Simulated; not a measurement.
# AlPt: the cost of one run

Method: DFT PBE, scalar-relativistic, plane waves, PAW.

1 further run of the same task is left out (set aside as unsound or not needed).

## Step 1: The system as given

It takes space group P2_13 (No. 198, cubic). The conventional cell has a = 4.916 Å, b = 4.916 Å, c = 4.916 Å, α = 90.00°, β = 90.00°, γ = 90.00°. Around Al (site symmetry 3) lie 7 Pt at 2.62 to 2.65 Å. Pt (site symmetry 3) has 7 Al at 2.62 to 2.65 Å as nearest neighbours.

Structure file:

```
Al Pt
1.0
     4.91627    0.00000    0.00000
     0.00000    4.91627    0.00000
     0.00000    0.00000    4.91627
Al Pt
4 4
Direct
  0.84404 0.84404 0.84404
  0.65596 0.15596 0.34404
  0.34404 0.65596 0.15596
  0.15596 0.34404 0.65596
  0.15488 0.15488 0.15488
  0.34512 0.84512 0.65488
  0.65488 0.34512 0.84512
  0.84512 0.65488 0.34512
```

It goes back to an entry of the Materials Project, which need not be the stable form.

It is the result of an earlier relaxation at this level (volume 14.85 Å³/atom; gap on the mesh: none (metal)).

## Step 2: Static run: bands, density of states and charges

input.yaml reads:

```yaml
crystal:
  lattice:
    - [4.9162693466, 0.0, 0.0]
    - [0.0, 4.9162693466, 0.0]
    - [0.0, 0.0, 4.9162693466]
  atoms:
    - { symbol: Al, position: [0.8440377096, 0.8440377096, 0.8440377096] }
    - { symbol: Al, position: [0.6559622904, 0.1559622904, 0.3440377096] }
    - { symbol: Al, position: [0.3440377096, 0.6559622904, 0.1559622904] }
    - { symbol: Al, position: [0.1559622904, 0.3440377096, 0.6559622904] }
    - { symbol: Pt, position: [0.1548771014, 0.1548771014, 0.1548771014] }
    - { symbol: Pt, position: [0.3451228986, 0.8451228986, 0.6548771014] }
    - { symbol: Pt, position: [0.6548771014, 0.3451228986, 0.8451228986] }
    - { symbol: Pt, position: [0.8451228986, 0.6548771014, 0.3451228986] }
basis:
  ecutwfc: 420
kpoints:
  mp_grid: { grid: [8, 8, 8] }
  band_path:
    path:
      - [[0.0, 0.0, 0.0], [0.0, 0.5, 0.0], [0.5, 0.5, 0.0], [0.0, 0.0, 0.0], [0.5, 0.5, 0.5], [0.0, 0.5, 0.0]]
      - [[0.5, 0.5, 0.5], [0.5, 0.5, 0.0], [0.5, 0.0, 0.0]]
    npoints: 14
hamiltonian:
  xc: pbe
scf:
  occupations: { method: gaussian, width: 0.1 }
  n_extra_bands: 20
output:
  forces: true
  stress: true
  eigenvalues: true
  populations: true
  dos: { projected: true, de: 0.02, nscf_kmesh: { grid: [12, 12, 12] } }
  bader: true
```

Run with:

```bash
> dft run input.yaml --threads 4 --pin off --max-ram 10240MiB --backend cpu --events-out ev --progress --plain --runs-dir out
```

Q: Estimate wall time and peak memory on 4 threads of Arm Neoverse V1, shared host.

About 72 s, with a peak of 0.86 GiB.
